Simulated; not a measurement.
**ZrMo2 from LDA upwards**

The starting cell is an entry of the Crystallography Open Database (1973):

```xyz
6
Lattice="0.0000 3.7900 3.7900 3.7900 0.0000 3.7900 3.7900 3.7900 0.0000" Properties=species:S:1:pos:R:3 pbc="T T T"
Zr    0.0000    0.0000    0.0000
Zr    1.8950    1.8950    1.8950
Mo    4.7375    4.7375    4.7375
Mo    4.7375    2.8425    2.8425
Mo    2.8425    2.8425    4.7375
Mo    2.8425    4.7375    2.8425
```

Atoms and cell were relaxed at zero pressure with plane-wave PAW DFT (one set of PAW datasets, made under PBE, for all functionals; 420 eV; 7×7×7 Γ-centred mesh, fermi-dirac occupations of width 0.100 eV; no spin polarisation, no spin-orbit coupling, no dispersion correction), keeping the symmetry (Fd-3m, No. 227).

Q: Which functional gives the smallest cell, and how wide is the spread?

A: The relaxed conventional cells:

| functional | a (Å) | volume (Å³/atom) | formation energy (eV/atom) |
| --- | --- | --- | --- |
| LDA | 7.485 | 17.47 | -0.123 |
| PBEsol | 7.534 | 17.82 | -0.126 |
| PBE | 7.613 | 18.38 | -0.135 |
| the entry | 7.580 | 18.15 | – |

LDA gives the smallest volume and PBE the largest, 5.2 % more, the usual order, since LDA overbinds and PBE's gradient terms loosen the lattice. Against the entry's volume: LDA -3.7 %, PBEsol -1.8 %, PBE +1.3 %; PBE and PBEsol come about as near. The formation energies span 0.01 eV an atom, lowest under PBE.

Caveats: each relaxation keeps the start's symmetry, so a distorted cell may lie lower; computed cells are at 0 K with fixed nuclei, while the entry holds thermal expansion, often some tenths of a per cent in volume and more in soft crystals; formation energies are at zero smearing against the elements' usual phases under the same functional, gases as free molecules, uncorrected.

Run times: 4 timed runs behind this (inputs of 6 atoms) took 11 to 20 s of wall time each, on 2 threads of Intel Xeon Platinum 8488C (Sapphire Rapids). Launch command: `dft run input.yaml --threads 2 --pin off --max-ram 5632MiB --backend cpu --events-out ev --progress --plain --runs-dir out`. The hosts were shared, so the times are rough. The program was a development build.
